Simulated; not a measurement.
A calculation with the program of W (native input, structure typed inline):

input.yaml

```yaml
crystal:
  lattice:
    - [-1.582345, 1.582345, 1.582345]
    - [1.582345, -1.582345, 1.582345]
    - [1.582345, 1.582345, -1.582345]
  atoms:
    - { symbol: W, position: [0.0, 0.0, 0.0] }
hamiltonian:
  xc: rpbe
  pseudopotentials: { kind: nc, source: spms }
  dispersion: d3bj
kpoints:
  mp_grid: { grid: [12, 12, 12] }
scf:
  occupations: { method: tetrahedron }
output:
  forces: true
  stress: true
  xc_energy_on_converged_density: [lda, pbe, pbesol, revpbe, blyp, r2scan]
```

Potentials or basis: SPMS NC.

Command:

```console
$ dft run input.yaml --threads 1 --pin off --max-ram 2560MiB --backend cpu --events-out ev --progress --plain --runs-dir out
```

Write the same calculation in another form: native input, structure by space group and Wyckoff sites.

As run:

Contents of input.yaml:

```yaml
crystal:
  lattice: { a: 3.16469, b: 3.16469, c: 3.16469, alpha: 90.0, beta: 90.0, gamma: 90.0 }
  space_group: 229
  reduce_to_primitive: true
  atoms:
    - { symbol: W, wyckoff: "2a", position: [0.0, 0.0, 0.0] }
hamiltonian:
  xc: rpbe
  pseudopotentials: { kind: nc, source: spms }
  dispersion: d3bj
kpoints:
  mp_grid: { grid: [12, 12, 12] }
scf:
  occupations: { method: tetrahedron }
output:
  forces: true
  stress: true
  xc_energy_on_converged_density: [lda, pbe, pbesol, revpbe, blyp, r2scan]
```

Potentials or basis: SPMS NC.

Launch:

```console
$ dft run input.yaml --threads 1 --pin off --max-ram 2560MiB --backend cpu --events-out ev --progress --plain --runs-dir out
```

Both were run:

|  | native input, structure typed inline | native input, structure by space group and Wyckoff sites |
| --- | --- | --- |
| Pressure | -38.7 GPa | -38.7 GPa |
| Band gap on the k mesh | none (metal or under the smearing width) | none (metal or under the smearing width) |

Keys that steer only the numerical path or the files written may differ.

Caveat: the potentials were made for another functional, which shifts forces and pressure; the pressure on the cell as given is tens of GPa; pairwise dispersion overbinds metals, which lowers pressure and volume; with tetrahedron occupations forces and stress needn't match the slope of the energy.

Time and hardware: of two timed runs behind this, the shorter needed 0.86 s of wall time and the longer 0.87 s, on one thread of Arm Neoverse V1. The hosts were shared, and the program was a development build.
